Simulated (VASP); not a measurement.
# NiH (Fm-3m) in VASP: a series of runs, part 2 of 2

VASP 6.6.1.

## Step 4: Single point, PBE

Contents of INCAR:

```
SYSTEM = NiH
ALGO     = Fast           ! electronic algorithm
EDIFF    = 1E-6           ! SCF threshold, eV
ENCUT    = 520            ! plane-wave cutoff, eV
GGA      = PE             ! functional
ISIF     = 2              ! what is computed and relaxed
ISMEAR   = 0              ! smearing method
LASPH    = .TRUE.         ! aspherical terms in the spheres
LCHARG   = .TRUE.         ! write CHGCAR
LELF     = .TRUE.         ! ELF
LREAL    = .FALSE.        ! projectors in reciprocal space
LVHAR    = .TRUE.       
LWAVE    = .FALSE.        ! write WAVECAR
NBANDS   = 12             ! bands
NELM     = 80             ! most SCF steps
PREC     = Accurate       ! precision mode
SIGMA    = 0.1            ! smearing width, eV
```

Contents of KPOINTS:

```
k-points
0
G
  10 10 10
  0 0 0
```

Contents of POSCAR:

```
NiH
1.0
    0.0000000000      1.8609933599      1.8609933599
    1.8609933599      0.0000000000      1.8609933599
    1.8609933599      1.8609933599      0.0000000000
Ni H
1 1
Direct
    0.0000000000      0.0000000000      0.0000000000
    0.5000000000      0.5000000000      0.5000000000
```

Potentials or basis: VASP PAW PBE potentials, release 64 (Ni, H).

Command:

```sh
cat potpaw_PBE.64/Ni/POTCAR potpaw_PBE.64/H/POTCAR > POTCAR
mpirun -np 1 vasp_std > vasp.out
```

OUTCAR:

```text
SYSTEM = NiH
   EDIFF = 1E-6
   ENCUT = 520
   GGA = PE
   ISIF = 2
   ISMEAR = 0
   LASPH = .TRUE.
   LREAL = .FALSE.
   NELM = 80
   PREC = Accurate

 ion  position               nearest neighbor table
   1  0.000  0.000  0.000-   2 1.86   2 1.86   2 1.86   2 1.86   2 1.86   2 1.86
   2  0.500  0.500  0.500-   1 1.86   1 1.86   1 1.86   1 1.86   1 1.86   1 1.86

  LATTYP: Found a face centered cubic cell.
 ALAT       =     3.7219867198

  Lattice vectors:

 A1 = (   0.0000000000,   1.8609933599,   1.8609933599)
 A2 = (   1.8609933599,   0.0000000000,   1.8609933599)
 A3 = (   1.8609933599,   1.8609933599,   0.0000000000)

Analysis of symmetry for initial positions (statically):
=====================================================================
 Subroutine PRICEL returns:
 Original cell was already a primitive cell.

 Routine SETGRP: Setting up the symmetry group for a
 face centered cubic supercell.

 Subroutine GETGRP returns: Found 48 space group operations
 (whereof 48 operations were pure point group operations)
 out of a pool of 48 trial point group operations.

The static configuration has the point symmetry O_h .

Analysis of symmetry for dynamics (positions and initial velocities):
=====================================================================
 Subroutine PRICEL returns:
 Original cell was already a primitive cell.

 Routine SETGRP: Setting up the symmetry group for a
 face centered cubic supercell.

 Subroutine GETGRP returns: Found 48 space group operations
 (whereof 48 operations were pure point group operations)
 out of a pool of 48 trial point group operations.

The dynamic configuration has the point symmetry O_h .

 Subroutine INISYM returns: Found 48 space group operations
 (whereof 48 operations are pure point group operations),
 and found     1 'primitive' translations

----------------------------------------------------------------------------------------

                                     Primitive cell

  volume of cell :      12.8903

[... 114 lines left out ...]
   LHFCALC =     F    Hartree Fock is set to
   AEXX    =    0.0000 exact exchange contribution
   IVDW    =     0    specifies the selected vdW correction
   LEPSILON=     F    determine dielectric tensor
   LRPA    =     F    only Hartree local field effects (RPA)
 non-spin polarized calculation
 RMM-DIIS sequential band-by-band and
 Gauss-broadening in eV      SIGMA  =   0.10
  energy-cutoff  :      520.00
  volume of cell :       12.89
 maximum number of plane-waves:       360
   NGX =  9   NGY =  9   NGZ =  9

 number of electron      11.0000009 magnetization

 Free energy of the ion-electron system (eV)
  ---------------------------------------------------
  ext. energy  EPLUGINS =         0.00000000
  ---------------------------------------------------
  free energy    TOTEN  =        -8.94331102 eV

  energy without entropy =       -8.93815391  energy(sigma->0) =       -8.94073247

 E-fermi :   9.1235     XC(G=0): -13.1158

 val. band max:        9.0953130500   @ k =  -0.3000   0.2000   0.0000
 cond. band min:       9.1700928700   @ k =   0.5000   0.2000   0.0000
 fundamental gap:      0.0747798200
 Fermi energy:         9.1235357081

 k-point     1 :       0.0000    0.0000    0.0000
  band No.  band energies     occupation
      1      -3.1333      2.00000
      2       7.0857      2.00000
      3       7.0857      2.00000
      4       7.0857      2.00000
      5       7.8989      2.00000
      6       7.8989      2.00000
      7      23.5299      0.00000
      8      30.0007      0.00000
      9      30.0007      0.00000
     10      30.0007      0.00000
     11      30.0784      0.00000
     12      34.9937      0.00000
[... 331 lines left out ...]
 k-point    24 :       0.4000    0.3000    0.0000
  band No.  band energies     occupation
      1       0.9204      2.00000
      2       5.8494      2.00000
      3       7.0629      2.00000
      4       8.0571      2.00000
      5       8.5441      2.00000
      6       8.5929      2.00000
      7      16.0136      0.00000
      8      19.9178      0.00000
      9      21.7433      0.00000
     10      25.2211      0.00000
     11      28.0408      0.00000
     12      41.8685      0.00000

 [... further k-points ...]
[... 5 lines left out ...]
  --------------------------------------------------------------------------------------
  -------------------------------------------------------------------------------------
  Total       -0.0550964     -0.0550964     -0.0550964     -0.0000000     -0.0000000      0.0000000
  in kB       -6.8480884     -6.8480884     -6.8480884     -0.0000000     -0.0000000      0.0000000
  external PRESSURE =      -6.8480884 kB  Pullay stress =       0.0000000 kB

 VOLUME and BASIS-vectors are now :
 -----------------------------------------------------------------------------
  energy-cutoff  :      520.00
  volume of cell :       12.89
      direct lattice vectors                 reciprocal lattice vectors
     0.000000000  1.860993360  1.860993360    -0.268673715  0.268673715  0.268673715
     1.860993360  0.000000000  1.860993360     0.268673715 -0.268673715  0.268673715
     1.860993360  1.860993360  0.000000000     0.268673715  0.268673715 -0.268673715

 POSITION                                       TOTAL-FORCE (eV/Angst)
 -----------------------------------------------------------------------------------
      0.00000      0.00000      0.00000        -0.000000     -0.000000      0.000000
      1.86099      1.86099      1.86099         0.000000      0.000000     -0.000000
 -----------------------------------------------------------------------------------
    total drift:                                0.000000     -0.000000     -0.000000

  FREE ENERGIE OF THE ION-ELECTRON SYSTEM (eV)
  ---------------------------------------------------
  free  energy   TOTEN  =        -8.9433110235 eV

  energy  without entropy=       -8.9381539087  energy(sigma->0) =       -8.94073247
```

It took 5.2 s on 1 thread of AMD EPYC 9R45 (Zen 5), shared host; peak memory 0.1 GiB.

Results:

```
Free energy            : -8.9433 eV
Pressure               : -0.7 GPa
Band gap on the k mesh : none (metal or under the smearing width)
```

Spin polarisation is off, so any magnetic state and its effect on volume and gap are missing.
